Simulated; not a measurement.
Input and command of a calculation (plane waves; scalar-relativistic PAW potentials unless the input names others):

```yaml
crystal:
  lattice:
    - [3.0917664073, 0.0, 0.0]
    - [-1.5458832037, 2.6775482513, 0.0]
    - [0.0, 0.0, 3.2577775139]
  atoms:
    - { symbol: B, position: [0.3333333333, 0.6666666667, 0.5] }
    - { symbol: B, position: [0.6666666667, 0.3333333333, 0.5] }
    - { symbol: W, position: [0.0, 0.0, 0.0] }
basis:
  ecutwfc: 420
kpoints:
  mp_grid: { grid: [12, 12, 11] }
hamiltonian:
  xc: pbe
scf:
  occupations: { method: gaussian, width: 0.1 }
  mixing: { preconditioner: none }
output:
  forces: true
  eigenvalues: true
  stress: true
```

```bash
dft run input.yaml --threads 2 --pin off --max-ram 5120MiB --backend cpu --events-out ev --progress --plain --runs-dir out
```

Abridged log:
```
Basis set: ecut = 420 eV, 551 PW (Γ), exchange–correlation on 48×48×48 points (8 copies of the dense FFT grid, shifted against one another)
Bands: 14, of which v1, the nominal top of the filled ones, is band 10 counted from 1 (9 counted from 0)
Symmetry: 24 space group operations
k-points: 114 of 1584
SCF iter   1: F=—  HF=-10696.859830 eV  |F-HF|=—  |Δ(HF+E_count)|=         —  Δρ=2.46e-3  dr2=9.61e-4  ethr=1.77e-3  ⟨swp⟩=5.1  Hψ=8557  notcnv=0
SCF iter   2: F=—  HF=-10696.860059 eV  |F-HF|=—  |Δ(HF+E_count)|=   2.29e-4  Δρ=1.13e-3  dr2=1.11e-4  ethr=4.81e-6  ⟨swp⟩=2.2  Hψ=3579  notcnv=0
SCF iter   3: F=—  HF=-10696.860169 eV  |F-HF|=—  |Δ(HF+E_count)|=   1.10e-4  Δρ=5.40e-4  dr2=6.03e-5  ethr=5.54e-7  ⟨swp⟩=2.0  Hψ=2254  notcnv=0
SCF iter   4: F=—  HF=-10696.860181 eV  |F-HF|=—  |Δ(HF+E_count)|=   1.15e-5  Δρ=2.40e-4  dr2=8.81e-6  ethr=3.02e-7  ⟨swp⟩=2.2  Hψ=2333  notcnv=0
SCF iter   5: F=—  HF=-10696.860184 eV  |F-HF|=—  |Δ(HF+E_count)|=   3.25e-6  Δρ=5.46e-5  dr2=3.10e-7  ethr=4.41e-8  ⟨swp⟩=2.1  Hψ=1966  notcnv=0
SCF iter   6: F=-10696.860184 eV  HF=-10696.860184 eV  |F-HF|=3.51e-9  |Δ(HF+E_count)|=   2.63e-7  Δρ=6.38e-6  dr2=2.99e-9  ethr=5.00e-10  ⟨swp⟩=5.7  Hψ=6543  notcnv=0
SCF 1 converged in 6 iterations: F = -10696.860184 eV  dr2 = 2.99e-9
SCF converged after 6 iterations
Free energy (F): -10696.860184 eV
Harris-Foulkes:  -10696.860184 eV  (|F-HF|=3.51e-9)
Internal energy: -10696.852136 eV  (E = F + TS)
E sigma→0 (E₀):  -10696.856160 eV
Entropy (-TS):   -0.008048 eV (-2.683 meV/atom)
Fermi energy:    20.188421 eV
--- Forces (eV/Å), atoms counted from 1 ---
  atom   1  B      0.00000000     0.00000000     0.00000000
  atom   2  B      0.00000000     0.00000000     0.00000000
  atom   3  W      0.00000000     0.00000000     0.00000000
--- Stress (GPa, compression-positive) ---
       -8.447014       0.000000       0.000000
        0.000000      -8.447014       0.000000
        0.000000       0.000000      -0.021531
  P = ⅓ Tr σ = -5.6385 GPa (-56.385 kbar)
```

Apart from outputs, empty bands and the relaxation, which only the reference makes, the input differs from a reference run on usual settings in scf.mixing.preconditioner: not typed → "none". The reference, at the same geometry, ended its own course with pressure -5.64 GPa, largest force 0.000 eV/Å, no gap on the mesh. This run converged in 6 SCF iterations with an energy at zero smearing within 0.01 meV/atom of the reference's, pressure -5.64 GPa, largest force 0.000 eV/Å, no gap on the mesh.

Time: 0.73 s on 2 threads of Intel(R) Xeon(R) 6975P-C (Granite Rapids), on a shared host, peak memory 0.35 GiB.